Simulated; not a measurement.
KYO₂: what symmetry allows forces and stress to be

```
K Y O
1.0
     1.78029    0.69167    5.88299
    -1.78029    0.69167    5.88299
     0.00000   -2.49829    6.06260
K Y O
1 1 2
Direct
  0.00487 0.99513 0.00000
  0.50929 0.49071 0.50000
  0.22563 0.23979 0.22273
  0.76021 0.77437 0.77727
```

Level of theory: DFT PBEsol, scalar-relativistic, plane waves, PAW.

Cutoff 420 eV; k points 9×9×9 on the computed 4-atom cell (Γ-centred); Gaussian smearing, width 0.02 eV; no spin polarisation.

This distorted cell has space group C2, with 2 operations.

Problem. Without a calculation: in which directions can each atom feel a force?

Solution. A force must be left unchanged by every operation that keeps its atom in place, so it lies in the space that those operations leave fixed. Atoms that the group maps onto each other feel forces of one size.
```
atom site symmetry operations at the site equivalent to atom allowed force (Cartesian)
  K1              2                       2                   1   along (1.00, 0.00, 0.00)
  Y2              2                       2                   2   along (1.00, 0.00, 0.00)
  O3              1                       1                   3              any direction
  O4              1                       1                   3              any direction
```

That leaves 5 independent force components of 12, tied by 1 condition that the forces sum to zero, so 4 remain. A relaxation in this cell that keeps the symmetry moves the atoms in these directions alone.

Problem. And the stress tensor?

Solution. It must be invariant under the point group, which leaves 4 independent components: xz, xy vanish.

Problem. Do the computed values obey this?

Solution. Yes. Forces (eV/Å):
```
K1  -0.070  0.000  0.000
Y2  -0.236  0.000  0.000
O3   0.153  0.333 -0.328
O4   0.153 -0.333  0.328
```

Stress (GPa, compression positive, xx yy zz yz xz xy): -8.98 -10.66 1.51 5.40 0.00 0.00. The program imposes the same operations on density, forces and stress, so this confirms the analysis and is no independent test of the calculation.

The PBEsol single point behind this (4 atoms in its input) took 33 s of wall time on one thread (processor not recorded). The program was a development build.
